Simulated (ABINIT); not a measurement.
# Al in ABINIT: work function with PBE

Aim: the work function of Al with PBE.

Program: ABINIT 10.8.3 (patched build). These are calculated values, not measurements. Logs are shortened: lines on timing, memory, paths and dates and some standing lists are left out, and cuts for length are marked. The log counts tension as positive stress, the text compression.

## (1) The slab as given

The cell holds a slab with vacuum, 7 atoms: a = 2.827 Å, b = 2.827 Å, c = 28.779 Å, α = 90.00°, β = 90.00°, γ = 120.00°.

The slab is cut from a database's or a generator's crystal, which needn't be the stable form of the element.

## (2) Work function, PBE

The input, run.abi:

```
pp_dirpath "./"
pseudos "Al.GGA_PBE-JTH.xml"

acell 2.8270770242 2.8270770242 28.778989605 Angstrom
rprim
     1.0000000000     0.0000000000     0.0000000000
    -0.5000000000     0.8660254038     0.0000000000
     0.0000000000     0.0000000000     1.0000000000
ntypat 1
znucl 13
natom 7
typat 1 1 1 1 1 1 1
xred
     0.3333333300     0.6666666600     0.2606067865
     0.0000000000     0.0000000000     0.3404045243
     0.6666666700     0.3333333400     0.4202022622
     0.0000000000     0.0000000000     0.5000000000
     0.3333333300     0.6666666600     0.5797977378
     0.0000000000     0.0000000000     0.6595954757
     0.6666666700     0.3333333400     0.7393932135
chkprim 0
chksymtnons 0
tolsym 1.0e-6

ecut 15.0
pawecutdg 30.0
pawxcdev 0

kptopt 1
ngkpt 11 11 1
nshiftk 1
shiftk 0.0 0.0 0.0

ixc 11

nband 15
occopt 3
tsmear 0.00183747

nstep 120
tolvrs 1.0e-9

iomode 3
prtwf 0
prteig 0
prtebands 0
enunit 2
prtden 1
prtvha 1
prtvclmb 1
prtpot 1
```

Potentials or basis: JTH PAW PBE v2.0.

On the command line:

```bash
$ mpirun --bind-to none -np 4 abinit run.abi > log 2>&1
```

run.abo:

```text
.Version 10.8.3 of ABINIT
 Symmetries : space group P-3 m 1 (#164); Bravais hP (primitive hexag.)
================================================================================
 Values of the parameters that define the memory need of the present run
     intxc =       0    ionmov =       0      iscf =      17    lmnmax =       8
     lnmax =       4     mgfft =     192  mpssoang =       2    mqgrid =   13410
     natom =       7  nloc_mem =       2    nspden =       1   nspinor =       1
    nsppol =       1      nsym =      12    n1xccc =       1    ntypat =       1
    occopt =       3   xclevel =       2
       mpw =        3767          nfft =       76800          nkpt =          16
Pmy_natom=         2
 PAW method is used; the additional fine FFT grid is defined by:
   mgfftf=       270    nfftf =    243000
================================================================================
================================================================================

--------------------------------------------------------------------------------
------------- Echo of variables that govern the present computation ------------
--------------------------------------------------------------------------------
 -outvars: echo values of preprocessed input variables --------
            acell      5.3424013126E+00  5.3424013126E+00  5.4384408534E+01 Bohr
              amu      2.69815390E+01
          chkprim           0
      chksymtnons           0
             ecut      1.50000000E+01 Hartree
           enunit           2
              ixc          11
         kptrlatt       11    0    0      0   11    0      0    0    1
          kptrlen      5.87664144E+01
            natom           7
            nband          15
            ngfft          20      20     192
          ngfftdg          30      30     270
             nkpt          16
            nstep         120
             nsym          12
           ntypat           1
           occopt           3
        pawecutdg      3.00000000E+01 Hartree
         pawxcdev           0
        prtebands           0
           prteig           0
           prtpot           1
         prtvclmb           1
           prtvha           1
            prtwf           0
            rprim      1.0000000000E+00  0.0000000000E+00  0.0000000000E+00
                      -5.0000000000E-01  8.6602540380E-01  0.0000000000E+00
                       0.0000000000E+00  0.0000000000E+00  1.0000000000E+00
          spgroup         164
           tolsym      1.00000000E-06
           tolvrs      1.00000000E-09
           tsmear      1.83747000E-03 Hartree
            typat      1  1  1  1  1  1  1
           useylm           1
           xangst      1.8269045589E-16  1.6322136810E+00  7.4999999997E+00
                       2.6155716705E-17 -4.5303030243E-17  9.7964982663E+00
                       1.4135385121E+00  8.1610684049E-01  1.2092996536E+01
                       2.6155716705E-17 -4.5303030243E-17  1.4389494802E+01
                       1.8269045589E-16  1.6322136810E+00  1.6685993069E+01
                       2.6155716705E-17 -4.5303030243E-17  1.8982491339E+01
                       1.4135385121E+00  8.1610684049E-01  2.1278989605E+01
            xcart      3.4523492745E-16  3.0844368360E+00  1.4172945944E+01
                       4.9427141200E-17 -8.5610319833E-17  1.8512698716E+01
                       2.6712006563E+00  1.5422184180E+00  2.2852451494E+01
                       4.9427141200E-17 -8.5610319833E-17  2.7192204267E+01
                       3.4523492745E-16  3.0844368360E+00  3.1531957039E+01
                       4.9427141200E-17 -8.5610319833E-17  3.5871709818E+01
                       2.6712006563E+00  1.5422184180E+00  4.0211462590E+01
             xred      3.3333333333E-01  6.6666666667E-01  2.6060678650E-01
                       0.0000000000E+00 -1.8503717077E-17  3.4040452430E-01
                       6.6666666667E-01  3.3333333333E-01  4.2020226220E-01
                       0.0000000000E+00 -1.8503717077E-17  5.0000000000E-01
                       3.3333333333E-01  6.6666666667E-01  5.7979773780E-01
                       0.0000000000E+00 -1.8503717077E-17  6.5959547570E-01
                       6.6666666667E-01  3.3333333333E-01  7.3939321350E-01
            znucl       13.00000

================================================================================

 chkinp: Checking input parameters for consistency.

================================================================================
== DATASET  1 ==================================================================

--- !DatasetInfo
[... 146 lines left out ...]
    4       0.000000000000      0.000000000000      0.000000000000
    5      -0.000000000000      0.000000000000     -0.004126204834
    6      -0.000000000000      0.000000000000     -0.023089289082
    7       0.000000000000      0.000000000000     -0.169497758923

 cartesian coordinates (angstrom) at end:
    1      0.00000000000000     1.63221368097100     7.49999999967595
    2      0.00000000000000    -0.00000000000000     9.79649826632467
    3      1.41353851210000     0.81610684048550    12.09299653585129
    4      0.00000000000000    -0.00000000000000    14.38949480250000
    5      0.00000000000000     1.63221368097100    16.68599306914872
    6      0.00000000000000    -0.00000000000000    18.98249133867533
    7      1.41353851210000     0.81610684048550    21.27898960532404

 cartesian forces (hartree/bohr) at end:
    1     -0.00000000000000    -0.00000000000000    -0.00311666088668
    2     -0.00000000000000     0.00000000000000    -0.00042455714246
    3     -0.00000000000000    -0.00000000000000    -0.00007587109883
    4     -0.00000000000000    -0.00000000000000    -0.00000000000000
    5      0.00000000000000    -0.00000000000000     0.00007587109883
    6      0.00000000000000    -0.00000000000000     0.00042455714246
    7     -0.00000000000000    -0.00000000000000     0.00311666088668
 frms,max,avg= 9.7098773E-04 3.1166609E-03   0.000E+00  0.000E+00  0.000E+00 h/b

 cartesian forces (eV/Angstrom) at end:
    1     -0.00000000000000    -0.00000000000000    -0.16026514652453
    2     -0.00000000000000     0.00000000000000    -0.02183160604217
    3     -0.00000000000000    -0.00000000000000    -0.00390144876598
    4     -0.00000000000000    -0.00000000000000    -0.00000000000000
    5      0.00000000000000    -0.00000000000000     0.00390144876598
    6      0.00000000000000    -0.00000000000000     0.02183160604217
    7     -0.00000000000000    -0.00000000000000     0.16026514652453
 frms,max,avg= 4.9930197E-02 1.6026515E-01   0.000E+00  0.000E+00  0.000E+00 e/A
 length scales=  5.342401312584  5.342401312584 54.384408533797 bohr
              =  2.827077024200  2.827077024200 28.778989605000 angstroms
 Fermi (or HOMO) energy (hartree) =   0.12770   Average Vxc (hartree)=  -0.22994
 Eigenvalues (hartree) for nkpt=  16  k points:
 kpt#   1, nband= 15, wtk=  0.00826, kpt=  0.0000  0.0000  0.0000 (reduced coord)
  -0.28764   -0.27368   -0.25011   -0.21810   -0.17791   -0.12950   -0.07175   -0.01821
   0.05178    0.12149    0.18855    0.24131    0.26313    0.30369    0.30625
      occupation numbers for kpt#   1
   2.00000    2.00000    2.00000    2.00000    2.00000    2.00000    2.00000    2.00000
   2.00000    1.93413    0.00000    0.00000    0.00000    0.00000    0.00000
 prteigrs : prtvol=0 or 1, do not print more k-points.

 Fermi (or HOMO) energy (eV) =   3.47497   Average Vxc (eV)=  -6.25703
 Eigenvalues (   eV  ) for nkpt=  16  k points:
 kpt#   1, nband= 15, wtk=  0.00826, kpt=  0.0000  0.0000  0.0000 (reduced coord)
  -7.82713   -7.44713   -6.80579   -5.93467   -4.84124   -3.52381   -1.95237   -0.49564
   1.40905    3.30599    5.13058    6.56629    7.16013    8.26385    8.33348
 prteigrs : prtvol=0 or 1, do not print more k-points.

--- !EnergyTerms
iteration_state     : {dtset: 1, }
comment             : Components of total free energy in Hartree
kinetic             :  5.79636348693413E+00
hartree             :  9.74804026574100E+01
xc                  : -7.47971655373681E+00
Ewald energy        :  8.24152997196230E+01
psp_core            : -3.99378568957430E-01
local_psp           : -1.97116265707724E+02
PAW spherical_terms :  4.59836713592271E+00
internal            : -1.47049278305284E+01
'-kT*entropy'       : -1.18711334390214E-03
total_energy        : -1.47061149438723E+01
total_energy_eV     : -4.00173773915502E+02
...

--- !EnergyTermsDC
iteration_state     : {dtset: 1, }
comment             : '"Double-counting" decomposition of free energy'
band_energy         : -7.23954530079481E-01
Ewald energy        :  8.24152997196230E+01
psp_core            : -3.99378568957430E-01
xc_dc               : -9.72637265115355E+01
PAW spherical_terms :  1.26683152997665E+00
internal            : -1.47049283609727E+01
'-kT*entropy'       : -1.18711334390214E-03
total_energy_dc     : -1.47061154743166E+01
total_energy_dc_eV  : -4.00173788349628E+02
...

--- !EnergyTermsWithPAWCore
iteration_state     : {dtset: 1, }
comment             : 'Components of total free energy, including PAW core contributions'
Total energy        : -1.69972624868542E+03
Total energy DC     : -1.69972624921587E+03
Total energy (eV)   : -4.62519074654115E+04
Total energy DC (eV): -4.62519074798456E+04
...

 Cartesian components of stress tensor (hartree/bohr^3)
  sigma(1 1)= -2.29177546E-05  sigma(3 2)=  0.00000000E+00
  sigma(2 2)= -2.29177546E-05  sigma(3 1)=  0.00000000E+00
  sigma(3 3)= -6.46289533E-05  sigma(2 1)=  0.00000000E+00

-Cartesian components of stress tensor (GPa)         [Pressure=  1.0833E+00 GPa]
- sigma(1 1)= -6.74263620E-01  sigma(3 2)=  0.00000000E+00
- sigma(2 2)= -6.74263620E-01  sigma(3 1)=  0.00000000E+00
- sigma(3 3)= -1.90144945E+00  sigma(2 1)=  0.00000000E+00

== END DATASET(S) ==============================================================
================================================================================

 -outvars: echo values of variables after computation  --------
            acell      5.3424013126E+00  5.3424013126E+00  5.4384408534E+01 Bohr
           etotal     -1.4706115474E+01
            fcart     -9.0002505615E-31 -1.7147780378E-29 -3.1166608867E-03
                      -5.1301428201E-29  1.2834853798E-28 -4.2455714246E-04
                      -1.3500375842E-29 -1.7147780378E-29 -7.5871098826E-05
                      -9.0002505615E-31 -1.7147780378E-29 -1.8586322957E-19
                       1.8000501123E-29 -1.3510372419E-29  7.5871098826E-05
                       4.9501378088E-29 -4.6247044051E-29  4.2455714246E-04
                      -9.0002505615E-31 -1.7147780378E-29  3.1166608867E-03
            rprim      1.0000000000E+00  0.0000000000E+00  0.0000000000E+00
                      -5.0000000000E-01  8.6602540380E-01  0.0000000000E+00
                       0.0000000000E+00  0.0000000000E+00  1.0000000000E+00
           strten     -2.2917754636E-05 -2.2917754624E-05 -6.4628953264E-05
                       0.0000000000E+00  0.0000000000E+00  0.0000000000E+00
           xangst      1.8269045589E-16  1.6322136810E+00  7.4999999997E+00
                       2.6155716705E-17 -4.5303030243E-17  9.7964982663E+00
                       1.4135385121E+00  8.1610684049E-01  1.2092996536E+01
                       2.6155716705E-17 -4.5303030243E-17  1.4389494802E+01
                       1.8269045589E-16  1.6322136810E+00  1.6685993069E+01
                       2.6155716705E-17 -4.5303030243E-17  1.8982491339E+01
                       1.4135385121E+00  8.1610684049E-01  2.1278989605E+01
             xred      3.3333333333E-01  6.6666666667E-01  2.6060678650E-01
                       0.0000000000E+00 -1.8503717077E-17  3.4040452430E-01
                       6.6666666667E-01  3.3333333333E-01  4.2020226220E-01
                       0.0000000000E+00 -1.8503717077E-17  5.0000000000E-01
                       3.3333333333E-01  6.6666666667E-01  5.7979773780E-01
                       0.0000000000E+00 -1.8503717077E-17  6.5959547570E-01
                       6.6666666667E-01  3.3333333333E-01  7.3939321350E-01
 Calculation completed.
```

Run time: 23 s. Hardware: 4 MPI ranks of Arm Neoverse V2, shared host; peak memory 0.56 GiB.

What came out:

```yaml
Free_energy: -400.1738 eV
Largest_force: 0.160 eV/Å
Band_gap_on_the_k_mesh: none (metal or under the smearing width)
Valence_electrons_inside_the_program's_atomic_spheres: Al 0.73, 0.76, 0.77 (radii [1.0074] Å)
Work_function: 3.99 eV
```

Forces on the atoms (eV/Å):
```
Al   0.000  0.000 -0.160
Al   0.000  0.000 -0.022
Al   0.000  0.000 -0.004
Al   0.000  0.000  0.000
Al   0.000  0.000  0.004
Al   0.000  0.000  0.022
Al   0.000  0.000  0.160
```
